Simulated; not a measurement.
ZrO2:

```xyz
12
Lattice="5.1487 0.0000 0.0000 0.0000 5.2023 0.0000 -0.8478 0.0000 5.2552" Properties=species:S:1:pos:R:3 pbc="T T T"
Zr    0.8210    2.3946    3.7259
Zr    3.0560    4.9958    4.1568
Zr    3.4799    2.8077    1.5293
Zr    1.2449    0.2065    1.0983
O    -0.3601    0.8766    4.4474
O     4.2372    3.4777    3.4353
O     4.6611    4.3257    0.8077
O     0.0637    1.7246    1.8199
O     1.4816    3.8710    5.1459
O     2.3954    1.2699    2.7369
O     2.8193    1.3313    0.1093
O     1.9055    3.9324    2.5183
```

| Item | Value |
| --- | --- |
| Program | unnamed code |
| Task | relaxation of cell and atoms |
| Functional | BLYP |
| Dispersion | D4 |
| Potentials or basis | built-in PAW |
| Cutoff | 420 eV (not typed: the program's choice for these potentials) |
| k mesh | 5 × 5 × 5 |
| Occupations | fermi-dirac, width 0.05 eV |
| Spin | no spin polarisation |

At the start: volume 11.73 Å³/atom.

Task: Where does the relaxation end?

Result: It ends after 10 steps and the volume is 12.00 Å³/atom (+2.3 %); space group P2_1/c (No. 14, to 0.05 Å).

The path:
| step | energy change (eV) | largest force (eV/Å) | volume (Å³) |
| --- | --- | --- | --- |
| 1 | 0.0000 | 0.1566 | 140.76 |
| 2 | -0.0254 | 0.1035 | 144.23 |
| 3 | -0.0312 | 0.0734 | 143.74 |
| 4 | -0.0319 | 0.0620 | 143.80 |
| 5 | -0.0337 | 0.0369 | 143.61 |
| 6 | -0.0335 | 0.0128 | 143.75 |
| 7 | -0.0333 | 0.0058 | 143.80 |
| 8 | -0.0504 | 0.0064 | 143.80 |
| 9 | -0.0498 | 0.0018 | 143.94 |
| 10 | -0.0504 | 0.0019 | 143.94 |

Final structure:
```yaml
crystal:
  lattice:
    - [5.18272, 0.00000, -0.00932]
    - [0.00000, 5.23494, 0.00000]
    - [-0.86288, 0.00000, 5.30692]
  atoms:
    - { symbol: Zr, position: [0.27532, 0.45848, 0.71020] }
    - { symbol: Zr, position: [0.72468, 0.95848, 0.78980] }
    - { symbol: Zr, position: [0.72468, 0.54152, 0.28980] }
    - { symbol: Zr, position: [0.27532, 0.04152, 0.21020] }
    - { symbol: O, position: [0.06585, 0.17355, 0.84906] }
    - { symbol: O, position: [0.93415, 0.67355, 0.65094] }
    - { symbol: O, position: [0.93415, 0.82645, 0.15094] }
    - { symbol: O, position: [0.06585, 0.32645, 0.34906] }
    - { symbol: O, position: [0.44967, 0.74339, 0.97560] }
    - { symbol: O, position: [0.55033, 0.24339, 0.52440] }
    - { symbol: O, position: [0.55033, 0.25661, 0.02440] }
    - { symbol: O, position: [0.44967, 0.75661, 0.47560] }
```

Caveat: the plane-wave basis is chosen anew once the cell has moved, so the energies of steps on either side of that aren't comparable; the pressure holds a Pulay correction of +0.8 GPa for the finite cutoff; the PAW data sets come from PBE, with cores solved anew for the run's functional, which leaves a small shift of forces and pressure.

The BLYP+D4 cell relaxation behind this (12 atoms in its input) took 2.3 min of wall time on 2 threads of Arm Neoverse V1, with a peak memory of 0.6 GiB. Launch command: `dft run input.yaml --threads 2 --pin off --max-ram 5120MiB --backend cpu --events-out ev --progress --plain --runs-dir out`. The host was shared, so the time is rough. The program was a development build.
